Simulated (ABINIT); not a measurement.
# InGaSe2 (I4/mcm) in ABINIT: reference runs

How does InGaSe2 come out in PBE? The cell is run as given.

Everything below comes from runs of ABINIT 10.8.3 (patched build). Logs are shortened: lines on timing, memory, paths and dates and some standing lists are left out, and cuts for length are marked. The log counts tension as positive stress, the text compression.

### Step 1. The structure

The structure is tetragonal, space group I4/mcm (No. 140). Conventional cell: a = 8.141 Å, b = 8.141 Å, c = 6.425 Å, α = 90.00°, β = 90.00°, γ = 90.00°. In (site symmetry 422) has 2 In at 3.21 Å and 8 Se at 3.45 Å as nearest neighbours. Se (site symmetry m2m) has 2 Ga at 2.46 Å as nearest neighbours. Ga (site symmetry -42m) is surrounded by 4 Se at 2.46 Å.

The cell comes from a database or a generator and needn't be the stable form of this composition.

### Step 2. Single point, PBE

run.abi reads:

```
# Pseudopotentials
pp_dirpath "./"
pseudos "In.GGA_PBE-JTH.xml, Se.GGA_PBE-JTH.xml, Ga.GGA_PBE-JTH.xml"

# Structure
structure "poscar:POSCAR"
natom 8

# Plane-wave basis
ecut 22.0
pawecutdg 44.0

# k points
kptopt 1
ngkpt 5 5 5
nshiftk 1
shiftk 0.0 0.0 0.0

# Exchange and correlation
ixc 11

# Bands and occupations
nband 46
occopt 3
tsmear 0.00183747

# SCF cycle
nstep 100
tolvrs 1.0e-9

# Output
iomode 3
prtwf 0
prtden 0
prteig 0
prtebands 0
```

POSCAR reads:

```
InGaSe2
1.0
   -4.0705460000      4.0705460000      3.2126460000
    4.0705460000     -4.0705460000      3.2126460000
    4.0705460000      4.0705460000     -3.2126460000
In Se Ga
2 4 2
Direct
    0.7500000000      0.7500000000      0.0000000000  In
    0.2500000000      0.2500000000      0.0000000000  In
    0.6622660000      0.8377340000      0.5000000000  Se
    0.3377340000      0.1622660000      0.5000000000  Se
    0.8377340000      0.3377340000      0.1754680000  Se
    0.1622660000      0.6622660000      0.8245320000  Se
    0.7500000000      0.2500000000      0.5000000000  Ga
    0.2500000000      0.7500000000      0.5000000000  Ga
```

Potentials or basis: JTH PAW PBE v2.0.

Run with:

```console
> abinit run.abi > log 2>&1
```

run.abo:

```text
.Version 10.8.3 of ABINIT
 Symmetries : space group I4/m c m (#140); Bravais tI (body-center tetrag.)
================================================================================
 Values of the parameters that define the memory need of the present run
     intxc =       0    ionmov =       0      iscf =      17    lmnmax =      18
     lnmax =       6     mgfft =      54  mpssoang =       3    mqgrid =    3249
     natom =       8  nloc_mem =       2    nspden =       1   nspinor =       1
    nsppol =       1      nsym =      16    n1xccc =       1    ntypat =       3
    occopt =       3   xclevel =       2
       mpw =        7093          nfft =      157464          nkpt =          18
 PAW method is used; the additional fine FFT grid is defined by:
   mgfftf=        80    nfftf =    512000
================================================================================
================================================================================

--------------------------------------------------------------------------------
------------- Echo of variables that govern the present computation ------------
--------------------------------------------------------------------------------
 -outvars: echo values of preprocessed input variables --------
            acell      1.0000000000E+00  1.0000000000E+00  1.0000000000E+00 Bohr
              amu      1.14820000E+02  7.89600000E+01  6.97230000E+01
             ecut      2.20000000E+01 Hartree
              ixc          11
         kptrlatt        5    0    0      0    5    0      0    0    5
          kptrlen      6.07102108E+01
            natom           8
            nband          46
            ngfft          54      54      54
          ngfftdg          80      80      80
             nkpt          18
            nstep         100
             nsym          16
           ntypat           3
           occopt           3
        pawecutdg      4.40000000E+01 Hartree
         pawxcdev           0
           prtden           0
        prtebands           0
           prteig           0
            prtwf           0
            rprim     -7.6922171229E+00  7.6922171229E+00  6.0710210795E+00
                       7.6922171229E+00 -7.6922171229E+00  6.0710210795E+00
                       7.6922171229E+00  7.6922171229E+00 -6.0710210795E+00
          spgroup         140
           tolvrs      1.00000000E-09
           tsmear      1.83747000E-03 Hartree
            typat      1  1  2  2  2  2  3  3
           useylm           1
           xangst      1.5394449797E-16 -8.1057391335E-17  4.8189690000E+00
                       7.6272537546E-18  1.6668448456E-17  1.6063230000E+00
                       2.7495235655E+00  1.3210224345E+00  3.2126460000E+00
                       1.3210224345E+00  2.7495235655E+00 -5.6664211343E-17
                      -1.3210224345E+00  2.7495235655E+00  3.2126460000E+00
                       5.3915684345E+00  1.3210224345E+00 -5.1927222999E-16
                      -2.3500188930E-16  4.0705460000E+00  1.6063230000E+00
                       4.0705460000E+00 -2.3500188930E-16  1.6063230000E+00
            xcart      2.9091293975E-16 -1.5317627010E-16  9.1065316192E+00
                       1.4413420689E-17  3.1498802525E-17  3.0355105397E+00
                       5.1958465156E+00  2.4963706073E+00  6.0710210795E+00
                       2.4963706073E+00  5.1958465156E+00 -1.0707984058E-16
                      -2.4963706073E+00  5.1958465156E+00  6.0710210795E+00
                       1.0188587730E+01  2.4963706073E+00 -9.8128229946E-16
                      -4.4408920985E-16  7.6922171229E+00  3.0355105397E+00
                       7.6922171229E+00 -4.4408920985E-16  3.0355105397E+00
             xred      7.5000000000E-01  7.5000000000E-01  8.9529889395E-18
                       2.5000000000E-01  2.5000000000E-01  2.9843296465E-18
                       6.6226600000E-01  8.3773400000E-01  5.0000000000E-01
                       3.3773400000E-01  1.6226600000E-01  5.0000000000E-01
                       8.3773400000E-01  3.3773400000E-01  1.7546800000E-01
                       1.6226600000E-01  6.6226600000E-01  8.2453200000E-01
                       7.5000000000E-01  2.5000000000E-01  5.0000000000E-01
                       2.5000000000E-01  7.5000000000E-01  5.0000000000E-01
            znucl       49.00000   34.00000   31.00000

================================================================================

 chkinp: Checking input parameters for consistency.

================================================================================
== DATASET  1 ==================================================================

--- !DatasetInfo
iteration_state: {dtset: 1, }
dimensions: {natom: 8, nkpt: 18, mband: 46, nsppol: 1, nspinor: 1, nspden: 1, mpw: 7093, }
cutoff_energies: {ecut:  22.0, pawecutdg:  44.0, }
electrons: {nelect:   7.60000000E+01, charge:   0.00000000E+00, occopt:   3.00000000E+00, tsmear:   1.83747000E-03, }
meta: {optdriver: 0, ionmov: 0, optcell: 0, iscf: 17, paral_kgb: 0, }
...

 Exchange-correlation functional for the present dataset will be:
  GGA: Perdew-Burke-Ernzerhof functional - ixc=11
  J.P.Perdew, K.Burke, M.Ernzerhof, PRL 77, 3865 (1996)

 Real(R)+Recip(G) space primitive vectors, cartesian coordinates (Bohr,Bohr^-1):
 R(1)= -7.6922171  7.6922171  6.0710211  G(1)=  0.0000000  0.0650008  0.0823585
[... 137 lines left out ...]
       0.750000000000      0.250000000000      0.500000000000
       0.250000000000      0.750000000000      0.500000000000
 rms dE/dt=  1.1088E-03; max dE/dt=  2.2175E-03; dE/dt below (all hartree)
    1      -0.000000000000      0.000000000000     -0.000000000000
    2      -0.000000000000     -0.000000000000     -0.000000000000
    3       0.002217533928     -0.002217533928      0.000000000000
    4      -0.002217533928      0.002217533928      0.000000000000
    5       0.000000000000      0.000000000000     -0.002217533928
    6       0.000000000000      0.000000000000      0.002217533928
    7       0.000000000000     -0.000000000000     -0.000000000000
    8      -0.000000000000     -0.000000000000      0.000000000000

 cartesian coordinates (angstrom) at end:
    1      0.00000000000000    -0.00000000000000     4.81896900000000
    2      0.00000000000000     0.00000000000000     1.60632300000000
    3      2.74952356552800     1.32102243447200     3.21264600000000
    4      1.32102243447200     2.74952356552800    -0.00000000000000
    5     -1.32102243447200     2.74952356552800     3.21264600000000
    6      5.39156843447200     1.32102243447200    -0.00000000000000
    7     -0.00000000000000     4.07054600000000     1.60632300000000
    8      4.07054600000000    -0.00000000000000     1.60632300000000

 cartesian forces (hartree/bohr) at end:
    1     -0.00000000000000     0.00000000000000     0.00000000000000
    2      0.00000000000000     0.00000000000000     0.00000000000000
    3      0.00014414140244    -0.00014414140244    -0.00000000000000
    4     -0.00014414140244     0.00014414140244     0.00000000000000
    5      0.00014414140244     0.00014414140244     0.00000000000000
    6     -0.00014414140244    -0.00014414140244     0.00000000000000
    7      0.00000000000000     0.00000000000000     0.00000000000000
    8     -0.00000000000000     0.00000000000000     0.00000000000000
 frms,max,avg= 8.3220078E-05 1.4414140E-04   0.000E+00  0.000E+00  0.000E+00 h/b

 cartesian forces (eV/Angstrom) at end:
    1     -0.00000000000000     0.00000000000000     0.00000000000000
    2      0.00000000000000     0.00000000000000     0.00000000000000
    3      0.00741204892768    -0.00741204892768    -0.00000000000000
    4     -0.00741204892768     0.00741204892768     0.00000000000000
    5      0.00741204892768     0.00741204892768     0.00000000000000
    6     -0.00741204892768    -0.00741204892768     0.00000000000000
    7      0.00000000000000     0.00000000000000     0.00000000000000
    8     -0.00000000000000     0.00000000000000     0.00000000000000
 frms,max,avg= 4.2793484E-03 7.4120489E-03   0.000E+00  0.000E+00  0.000E+00 e/A
 length scales=  1.000000000000  1.000000000000  1.000000000000 bohr
              =  0.529177210544  0.529177210544  0.529177210544 angstroms
 Fermi (or HOMO) energy (hartree) =   0.08037   Average Vxc (hartree)=  -0.33892
 Eigenvalues (hartree) for nkpt=  18  k points:
 kpt#   1, nband= 46, wtk=  0.00800, kpt=  0.0000  0.0000  0.0000 (reduced coord)
  -0.47954   -0.47954   -0.47664   -0.47593   -0.47270   -0.47198   -0.47198   -0.47157
  -0.47112   -0.46899   -0.45215   -0.44654   -0.44654   -0.44383   -0.44294   -0.44225
  -0.44219   -0.44014   -0.44014   -0.43684   -0.42422   -0.37928   -0.36587   -0.36587
  -0.15392   -0.14949   -0.08962   -0.07522   -0.06218   -0.06218   -0.05404   -0.05404
  -0.02927   -0.00999    0.02256    0.02640    0.02640    0.03122    0.15786    0.16042
   0.18667    0.18755    0.18755    0.24277    0.24277    0.27206
      occupation numbers for kpt#   1
   2.00000    2.00000    2.00000    2.00000    2.00000    2.00000    2.00000    2.00000
   2.00000    2.00000    2.00000    2.00000    2.00000    2.00000    2.00000    2.00000
   2.00000    2.00000    2.00000    2.00000    2.00000    2.00000    2.00000    2.00000
   2.00000    2.00000    2.00000    2.00000    2.00000    2.00000    2.00000    2.00000
   2.00000    2.00000    2.00000    2.00000    2.00000    2.00000    0.00000    0.00000
   0.00000    0.00000    0.00000    0.00000    0.00000    0.00000
 prteigrs : prtvol=0 or 1, do not print more k-points.

--- !EnergyTerms
iteration_state     : {dtset: 1, }
comment             : Components of total free energy in Hartree
kinetic             :  5.12428335381631E+01
hartree             :  1.09294037420230E+02
xc                  : -4.34913514517266E+01
Ewald energy        : -1.88921810035651E+02
psp_core            :  1.18112342525554E+01
local_psp           : -2.88219488067911E+02
PAW spherical_terms :  3.55919008765057E+01
internal            : -3.12692643467834E+02
'-kT*entropy'       : -9.38997569952422E-05
total_energy        : -3.12692737367591E+02
total_energy_eV     : -8.50880285282263E+03
...

--- !EnergyTermsDC
iteration_state     : {dtset: 1, }
comment             : '"Double-counting" decomposition of free energy'
band_energy         : -2.25173005697222E+01
Ewald energy        : -1.88921810035651E+02
psp_core            :  1.18112342525554E+01
xc_dc               : -1.25097294351208E+02
PAW spherical_terms :  1.20325227340538E+01
internal            : -3.12692647969972E+02
'-kT*entropy'       : -9.38997569952422E-05
total_energy_dc     : -3.12692741869729E+02
total_energy_dc_eV  : -8.50880297533203E+03
...

--- !EnergyTermsWithPAWCore
iteration_state     : {dtset: 1, }
comment             : 'Components of total free energy, including PAW core contributions'
Total energy        : -2.53720465592738E+04
Total energy DC     : -2.53720465637760E+04
Total energy (eV)   : -6.90408558775413E+05
Total energy DC (eV): -6.90408558897923E+05
...

 Cartesian components of stress tensor (hartree/bohr^3)
  sigma(1 1)= -5.84519573E-06  sigma(3 2)=  0.00000000E+00
  sigma(2 2)= -5.84519573E-06  sigma(3 1)=  0.00000000E+00
  sigma(3 3)=  2.30520631E-06  sigma(2 1)=  0.00000000E+00

-Cartesian components of stress tensor (GPa)         [Pressure=  9.2041E-02 GPa]
- sigma(1 1)= -1.71971596E-01  sigma(3 2)=  0.00000000E+00
- sigma(2 2)= -1.71971596E-01  sigma(3 1)=  0.00000000E+00
- sigma(3 3)=  6.78215110E-02  sigma(2 1)=  0.00000000E+00

== END DATASET(S) ==============================================================
================================================================================

 -outvars: echo values of variables after computation  --------
            acell      1.0000000000E+00  1.0000000000E+00  1.0000000000E+00 Bohr
           etotal     -3.1269274187E+02
            fcart     -4.8969117255E-30  3.3881317915E-21  5.1088763743E-21
                       3.3073382858E-30  3.3881317948E-21  5.1088763889E-21
                       1.4414140244E-04 -1.4414140244E-04 -5.4404983285E-20
                      -1.4414140244E-04  1.4414140244E-04  2.8905443737E-20
                       1.4414140244E-04  1.4414140244E-04  4.4559677786E-21
                      -1.4414140244E-04 -1.4414140244E-04  6.0806624650E-22
                       2.3074453157E-31  3.3881317892E-21  5.1088763797E-21
                      -3.8457421928E-31  3.3881317886E-21  5.1088763798E-21
            rprim     -7.6922171229E+00  7.6922171229E+00  6.0710210795E+00
                       7.6922171229E+00 -7.6922171229E+00  6.0710210795E+00
                       7.6922171229E+00  7.6922171229E+00 -6.0710210795E+00
           strten     -5.8451957311E-06 -5.8451957311E-06  2.3052063058E-06
                       0.0000000000E+00  0.0000000000E+00  0.0000000000E+00
           xangst      1.5394449797E-16 -8.1057391335E-17  4.8189690000E+00
                       7.6272537546E-18  1.6668448456E-17  1.6063230000E+00
                       2.7495235655E+00  1.3210224345E+00  3.2126460000E+00
                       1.3210224345E+00  2.7495235655E+00 -5.6664211343E-17
                      -1.3210224345E+00  2.7495235655E+00  3.2126460000E+00
                       5.3915684345E+00  1.3210224345E+00 -5.1927222999E-16
                      -2.3500188930E-16  4.0705460000E+00  1.6063230000E+00
                       4.0705460000E+00 -2.3500188930E-16  1.6063230000E+00
             xred      7.5000000000E-01  7.5000000000E-01  8.9529889395E-18
                       2.5000000000E-01  2.5000000000E-01  2.9843296465E-18
                       6.6226600000E-01  8.3773400000E-01  5.0000000000E-01
                       3.3773400000E-01  1.6226600000E-01  5.0000000000E-01
                       8.3773400000E-01  3.3773400000E-01  1.7546800000E-01
                       1.6226600000E-01  6.6226600000E-01  8.2453200000E-01
                       7.5000000000E-01  2.5000000000E-01  5.0000000000E-01
                       2.5000000000E-01  7.5000000000E-01  5.0000000000E-01
 Calculation completed.
```

Run time: 8.3 min. Hardware: 1 thread of Intel Xeon at 2.70GHz, shared host; peak memory 0.4 GiB.

Results:

```yaml
Free_energy: -8508.8030 eV
Pressure: 0.1 GPa
Largest_force: 0.010 eV/Å
Band_gap_on_the_k_mesh: 0.12 eV, indirect (least direct gap 0.39 eV)
Valence_electrons_inside_the_program's_atomic_spheres: In 11.03; Se 3.94; Ga 11.00
```

Forces in eV/Å, atoms in the order of the input:
```
In   0.000  0.000  0.000
In   0.000  0.000  0.000
Se   0.007 -0.007  0.000
Se  -0.007  0.007  0.000
Se   0.007  0.007  0.000
Se  -0.007 -0.007  0.000
Ga   0.000  0.000  0.000
Ga   0.000  0.000  0.000
```

Levels at points of the mesh, in eV from the valence-band top:
```csv
k point,band 36,band 37,band 38,band 39,band 40,band 41
"(0.00, 0.00, 0.00)",-1.43,-1.43,-1.30,2.15,2.22,2.93
```

Caveat: spin-orbit coupling is left out, which moves the levels of the heavy elements; an odd mesh through Γ misses points on the zone boundary, where band edges often lie. As with any semilocal functional, this PBE gap is likely too small.
